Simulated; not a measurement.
A plane-wave DFT run (scalar-relativistic PAW potentials unless the input names others): input and command.

```yaml
crystal:
  lattice:
    - [0.0, 2.2741518671, 2.2741518671]
    - [2.2741518671, 0.0, 2.2741518671]
    - [2.2741518671, 2.2741518671, 0.0]
  atoms:
    - { symbol: B, position: [0.0263834623, -0.0263834623, -0.0263834623] }
    - { symbol: P, position: [0.7407920379, 0.7592079621, 0.7592079621] }
kpoints:
  mp_grid: { grid: [10, 10, 10] }
hamiltonian:
  xc: pbesol
scf:
  occupations: { method: gaussian, width: 0.05 }
  mixing: { preconditioner: local_kerker }
output:
  forces: true
  eigenvalues: true
  stress: true
```

```bash
dft run input.yaml --threads 2 --pin off --max-ram 5120MiB --backend cpu --events-out ev --progress --plain --runs-dir out
```

Abridged log:
```
Pseudopotentials: kind: paw
Pseudopotential: B, paw, valence charge 3, recommended cutoff 420 eV (normal)
Pseudopotential: P, paw, valence charge 5, recommended cutoff 420 eV (normal)
Functional definition: PBEsol
Crystal: 2 atoms, lattice volume = 23.523 Å³
Basis set: ecut = 420 eV, 459 PW (Γ), exchange–correlation on 48×48×48 points (8 copies of the dense FFT grid, shifted against one another)
Bands: 8, of which v1, the nominal top of the filled ones, is band 4 counted from 1 (3 counted from 0)
Symmetry: 4 space group operations
Space group: Imm2 (ITA 44), of the structure as read, at distance tolerance 2.9e-5 Å
k-points: 171 of 1000 (time reversal used)
Initial density: superposition of atomic densities (neutral atoms: chi_scale 0, normalization atom), corrected by the library's trained network
Initial wavefunctions: pseudopotential atomic-orbital guess
Functional: x = pbesol(κ = 0.804, μ = 0.12345679), c = pbesol(β = 0.046)
SCF iter   1: F=—  HF=-893.346119 eV  |F-HF|=—  |Δ(HF+E_count)|=         —  Δρ=4.37e-3  dr2=5.32e-3  ethr=1.77e-3  ⟨swp⟩=6.1  Hψ=12688  notcnv=0
SCF iter   2: F=—  HF=-893.345074 eV  |F-HF|=—  |Δ(HF+E_count)|=   1.04e-3  Δρ=2.12e-3  dr2=1.24e-3  ethr=6.64e-5  ⟨swp⟩=1.4  Hψ=2839  notcnv=0
SCF iter   3: F=—  HF=-893.344774 eV  |F-HF|=—  |Δ(HF+E_count)|=   3.00e-4  Δρ=6.02e-4  dr2=1.15e-4  ethr=1.55e-5  ⟨swp⟩=2.0  Hψ=2051  notcnv=0
SCF iter   4: F=—  HF=-893.344749 eV  |F-HF|=—  |Δ(HF+E_count)|=   2.51e-5  Δρ=1.22e-4  dr2=3.26e-6  ethr=1.43e-6  ⟨swp⟩=2.0  Hψ=2054  notcnv=0
SCF iter   5: F=—  HF=-893.344749 eV  |F-HF|=—  |Δ(HF+E_count)|=   4.47e-7  Δρ=1.92e-5  dr2=6.55e-8  ethr=4.07e-8  ⟨swp⟩=2.7  Hψ=2133  notcnv=0
SCF iter   6: F=-893.344749 eV  HF=-893.344749 eV  |F-HF|=2.24e-9  |Δ(HF+E_count)|=   3.76e-9  Δρ=3.40e-6  dr2=3.21e-9  ethr=8.18e-10  ⟨swp⟩=3.4  Hψ=7647  notcnv=0
SCF 1 converged in 6 iterations: F = -893.344749 eV  dr2 = 3.21e-9
SCF converged after 6 iterations
Free energy (F): -893.344749 eV
Harris-Foulkes:  -893.344749 eV  (|F-HF|=2.24e-9)
Internal energy: -893.344687 eV  (E = F + TS)
E sigma→0 (E₀):  -893.344718 eV
Entropy (-TS):   -0.000062 eV (-0.031 meV/atom)
Fermi energy:    10.054919 eV
--- Forces (eV/Å), atoms counted from 1 ---
  atom   1  B      2.90721611     0.00000000     0.00000000
  atom   2  P     -2.90722594     0.00000000     0.00000000
--- Stress (GPa, compression-positive) ---
       -2.829259       0.000000       0.000000
        0.000000       0.162201       8.222175
        0.000000       8.222175       0.162201
  P = ⅓ Tr σ = -0.8350 GPa (-8.350 kbar)
```

Apart from outputs and empty bands, the input differs from a reference run on usual settings in hamiltonian.xc: "pbe" → "pbesol"; scf.mixing.preconditioner: not typed → "local_kerker"; basis.ecutwfc: 420 → not typed. The reference, at the same geometry (not necessarily relaxed), gave pressure 2.23 GPa, largest force 2.934 eV/Å, no gap on the mesh. This run converged in 6 SCF iterations (reference: 6) with a total energy on another zero, pressure -0.83 GPa, largest force 2.907 eV/Å, no gap on the mesh.

The run took 2.6 s on 2 threads of Arm Neoverse V1 (shared host), peak memory 0.32 GiB.